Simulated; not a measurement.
# HgS (F-43m) in the unnamed code: single point with LDA

Aim: the single point of HgS with LDA.

Everything below comes from runs of the unnamed code. Logs are shortened: lines on timing, memory, paths and dates and some standing lists are left out, and cuts for length are marked.

## 1. The cell of the first run

Symmetry: F-43m, No. 216, cubic system. Conventional cell: a = 5.852 Å, b = 5.852 Å, c = 5.852 Å, α = 90.00°, β = 90.00°, γ = 90.00°. Hg (site symmetry -43m) has 4 S at 2.53 Å as nearest neighbours. Around S (site symmetry -43m) lie 4 Hg at 2.53 Å.

Measurements of this composition are mostly on another form, of space group No. 152.

## 2. Single point, LDA (the cell as VASP's run set it)

input.yaml reads:

```yaml
crystal:
  lattice:
    - [4.13777675, 0.0, 0.0]
    - [2.068888375, 3.5834197807, 0.0]
    - [2.068888375, 1.1944732602, 3.378480569]
  atoms:
    - { symbol: Hg, position: [0.0, 0.0, 0.0] }
    - { symbol: S, position: [0.75, 0.75, 0.75] }
kpoints:
  mp_grid: { grid: [8, 8, 8] }
scf:
  occupations: { method: gaussian, width: 0.02 }
hamiltonian:
  xc: lda
  pseudopotentials: { kind: all_electron, lapw: { basis_error: 0.001 } }
output:
  forces: true
  stress: true
  eigenvalues: true
```

Potentials or basis: all-electron LAPW, scalar-relativistic.

The run is started by

```sh
dft run input.yaml --threads 1 --pin off --max-ram 3072MiB --backend cpu --events-out ev --progress --plain --runs-dir out
```

The program printed:

```text
Warning: RAYON_NUM_THREADS=1 ignored (pool sized by the plan → 1); use --threads N
LAPW: plane waves up to 8.090 Å⁻¹, error target 1.0e-3 eV per atom; small_component_spin mean_spin; S in spheres of 1.093 Å, 14 of its electrons in bands, Dirac shells []; Hg in spheres of 1.441 Å, 44 of its electrons in bands, Dirac shells [] (how accurate: hamiltonian.pseudopotentials.lapw.basis_error, Limitations)
Engine: dft, aarch64-unknown-linux-gnu
Pseudopotentials: kind: all_electron
Pseudopotential: Hg, LAPW, valence charge 44, lapw/all_electron/scalar/gaussian/Hg, Koelling and Harmon's equation, gaussian nucleus
Pseudopotential: S, LAPW, valence charge 14, lapw/all_electron/scalar/gaussian/S, Koelling and Harmon's equation, gaussian nucleus
Functional definition: SPW92
  exchange = slater_x
  correlation = pw_c
Crystal: 2 atoms, lattice volume = 50.094 Å³
Basis set: ecut = 249.32553698647524 eV, 459 PW (Γ), exchange–correlation at level 2
Bands: 35, of which v1, the nominal top of the filled ones, is band 29 counted from 1 (28 counted from 0)
Symmetry: 24 space group operations
Space group: F-43m (ITA 216), of the structure as read, at distance tolerance 3.7e-5 Å
k-points: 29 of 512 (time reversal used)
Non-local potential: Hg, projectors of the file, none
Non-local potential: S, projectors of the file, none
Initial density: superposition of atomic densities (chi_scale 0.1, normalization cell, long waves kept (reshape's long-wave potential 0.00 eV rms))
Initial wavefunctions: plane waves of lowest kinetic energy (no species holds an atomic orbital)
Functional: x = slater, c = lda
iter 1 solved again at ethr=1.61e-3 eV; its pass at ethr=1.00e-1 eV (dr2=9.37e-1 eV) is discarded
SCF iter   1: F=—  HF=-544370.001604 eV  |F-HF|=—  |Δ(HF+E_count)|=         —  Δρ=3.14e-2  dr2=9.38e-1  ethr=1.61e-3  ⟨swp⟩=2.0  Hψ=6307  notcnv=0
preconditioner: auto → none  [insulator: Δε(μ)=0.780 eV  Ē_g=12.633 eV  σ=0.020 eV  W_gap=0.67  n_scr=14 (ndim 8)  ℏωp=22.3 eV  f_vac=0.294  D(μ)=0.30/eV (n_scr^D=0)  ε∞_Penn≈4.1]
iter 2 solved again at ethr=1.32e-4 eV; its pass at ethr=1.61e-3 eV (dr2=7.66e-2 eV) is discarded
SCF iter   2: F=—  HF=-544369.656401 eV  |F-HF|=—  |Δ(HF+E_count)|=   3.45e-1  Δρ=1.14e-2  dr2=7.67e-2  ethr=1.32e-4  ⟨swp⟩=2.0  Hψ=5223  notcnv=0
SCF iter   3: F=—  HF=-544369.579014 eV  |F-HF|=—  |Δ(HF+E_count)|=   7.74e-2  Δρ=4.82e-3  dr2=8.40e-3  ethr=1.32e-4  ⟨swp⟩=3.0  Hψ=3214  notcnv=0
SCF iter   4: F=—  HF=-544369.575186 eV  |F-HF|=—  |Δ(HF+E_count)|=         —  Δρ=9.12e-4  dr2=3.34e-4  ethr=1.45e-5  ⟨swp⟩=2.0  Hψ=2961  notcnv=0
the basis was enlarged: its passes take 99.0 KiB over the memory plan, 1 of 1 planned eigensolver slots
SCF iter   5: F=—  HF=-544369.574780 eV  |F-HF|=—  |Δ(HF+E_count)|=   4.06e-4  Δρ=1.56e-4  dr2=6.32e-6  ethr=5.76e-7  ⟨swp⟩=2.0  Hψ=2934  notcnv=0
SCF iter   6: F=—  HF=-544369.574776 eV  |F-HF|=—  |Δ(HF+E_count)|=   3.50e-6  Δρ=2.72e-5  dr2=2.41e-7  ethr=1.09e-8  ⟨swp⟩=2.0  Hψ=2930  notcnv=0
SCF iter   7: F=-544369.574776 eV  HF=-544369.574776 eV  |F-HF|=2.10e-9  |Δ(HF+E_count)|=   1.52e-7  Δρ=4.66e-6  dr2=4.67e-9  ethr=4.15e-10  ⟨swp⟩=2.0  Hψ=2931  notcnv=0
SCF 1 converged in 7 iterations: F = -544369.574776 eV  dr2 = 4.67e-9
SCF converged after 7 iterations
Free energy (F): -544369.574776 eV
Harris-Foulkes:  -544369.574776 eV  (|F-HF|=2.10e-9)
Internal energy: -544369.574716 eV  (E = F + TS)
E sigma→0 (E₀):  -544369.574746 eV
Entropy (-TS):   -0.000060 eV (-0.030 meV/atom)
Fermi energy:    9.864297 eV
--- Per-component energies (eV) ---
  E_band       = -6185.817128
  E_kinetic    = 621092.429610
  E_xc         = -10506.508287
  E_electrostatic = -1154955.496039  (all electrons and nuclei)
  E_smearing   = -0.000060  (= −TS)
  E_closure    = 0.000000  (closes the sum)
  E_atoms      = -544363.586948  (free atoms, spherical and without spin; not in F)
  Σ components = -544369.574776   (vs F -544369.574776, Δ=0.00e0)
  Basis errors (estimates in eV, not in F): energy 4.4e-4 per atom: plane waves 4.0e-4 (2.4e-4 summed), levels above the bands 0.0e0, relativity 4.0e-9, radial functions 4.0e-5, core shells 7.2e-9; eigenvalues (radial functions only) 1.2e-6; not estimated: angular momenta, meshes, grids; target (lapw.basis_error) 1.0e-3; muffin-tin radii S 1.093 Å, Hg 1.441 Å
--- Forces (eV/Å), atoms counted from 1 ---
  atom   1  Hg    -0.00000000     0.00000000     0.00000000
  atom   2  S      0.00000000    -0.00000000     0.00000000
  max |Σ_I F_I| component: 7.40e-17 eV/Å
--- Stress (GPa, compression-positive) ---
       -1.286437       0.000000       0.000000
       -0.000000      -1.286437      -0.000000
        0.000000      -0.000000      -1.286437
  P = ⅓ Tr σ = -1.2864 GPa (-12.864 kbar)
--- Band table (eV; the first three rows and the last of 29) ---
  k-point 0: bands = ["-334.3700", "-334.3700", "-334.3671", "-334.3671", "-334.3671", "-194.6345", "-140.3398", "-140.3398", "-140.3398", "-104.5614", "-82.5672", "-82.5672", "-82.5672", "-82.5656", "-82.5656", "-82.5656", "-82.5638", "-52.8930", "-52.8930", "-52.8930", "-3.4227", "2.7184", "2.7184", "2.7184", "3.6347", "3.6347", "9.1919", "9.8582", "9.8582", "9.8582", "15.6999", "15.6999", "15.6999", "19.4454", "21.2569"]
  k-point 1: bands = ["-334.3700", "-334.3700", "-334.3671", "-334.3671", "-334.3671", "-194.6345", "-140.3398", "-140.3398", "-140.3398", "-104.5614", "-82.5672", "-82.5672", "-82.5672", "-82.5656", "-82.5656", "-82.5656", "-82.5638", "-52.8932", "-52.8931", "-52.8931", "-3.3437", "2.7403", "2.7558", "2.7558", "3.6317", "3.6317", "8.2572", "9.7033", "9.7033", "10.5334", "15.2760", "15.9086", "15.9086", "20.3894", "20.6086"]
  k-point 2: bands = ["-334.3700", "-334.3700", "-334.3671", "-334.3671", "-334.3671", "-194.6345", "-140.3398", "-140.3398", "-140.3398", "-104.5614", "-82.5672", "-82.5672", "-82.5672", "-82.5656", "-82.5656", "-82.5656", "-82.5638", "-52.8935", "-52.8931", "-52.8931", "-3.1474", "2.8381", "2.8381", "2.8800", "3.6402", "3.6402", "6.8339", "9.3471", "9.3471", "11.1004", "15.2261", "16.2871", "16.2871", "20.1903", "20.2866"]
  k-point 28: bands = ["-334.3700", "-334.3700", "-334.3671", "-334.3671", "-334.3671", "-194.6345", "-140.3398", "-140.3398", "-140.3398", "-104.5614", "-82.5672", "-82.5672", "-82.5672", "-82.5656", "-82.5656", "-82.5656", "-82.5638", "-52.8937", "-52.8936", "-52.8934", "-2.6691", "3.0527", "3.2063", "3.4943", "3.5697", "4.4208", "4.6112", "6.9672", "7.4842", "13.5810", "14.9685", "16.4006", "17.4585", "20.2802", "22.2580"]
```

Run time: 18 s. Hardware: 1 thread of Arm Neoverse V1, shared host; peak memory 0.29 GiB.

Results:

| Quantity | Value |
| --- | --- |
| Free energy | -544369.5748 eV |
| Pressure | -1.3 GPa |
| Band gap on the k mesh | none (metal or under the smearing width) |

The run has no spin-orbit coupling, so splittings on Hg are missing.
